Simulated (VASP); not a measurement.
Runs of VASP 6.6.1 on HF. The typed cell holds 4 atoms: a = 2.787 Å, b = 2.787 Å, c = 5.181 Å, α = 90.00°, β = 90.00°, γ = 106.43°. The cell comes from a database or a generator and needn't be the stable form of this composition.

```tsv
cell	gap on the mesh (eV)	pressure (GPa)	largest force (eV/Å)
all H atoms moved -0.250 Å, as atom 1 along Cartesian [1 1 0]	5.67	4.2	13.40
all H atoms moved +0.062 Å, as atom 1 along Cartesian [1 1 0]	6.30	(c)	2.81
all H atoms moved +0.125 Å, as atom 1 along Cartesian [1 1 0]	6.16	-0.9	5.75
all H atoms moved +0.375 Å, as atom 1 along Cartesian [1 1 0]	5.05	(a)	(b)
```

Alike in all rows: task single point; level LDA; potentials or basis VASP PAW LDA potentials, release 64 (H, F); no spin polarisation; k mesh 8 × 8 × 6; cutoff (eV) 520; smearing gaussian 0.05 eV.

Task: Fill in the values left out.

Result: (a) 10.7; (b) 22.35; (c) -2.2.

Caveats: forces of over 1 eV/Å show positions far from the minimum, so gaps and moduli don't describe the material at rest.

A k mesh can miss the band edges.

Cost: 4 timed runs behind this (LDA single point; inputs of 4 atoms) needed 29 to 38 s of wall time each, on one MPI rank of Intel Xeon 6975P-C (Granite Rapids). Launch command: `mpirun -np 1 vasp_std > vasp.out`. The hosts were shared with other jobs.
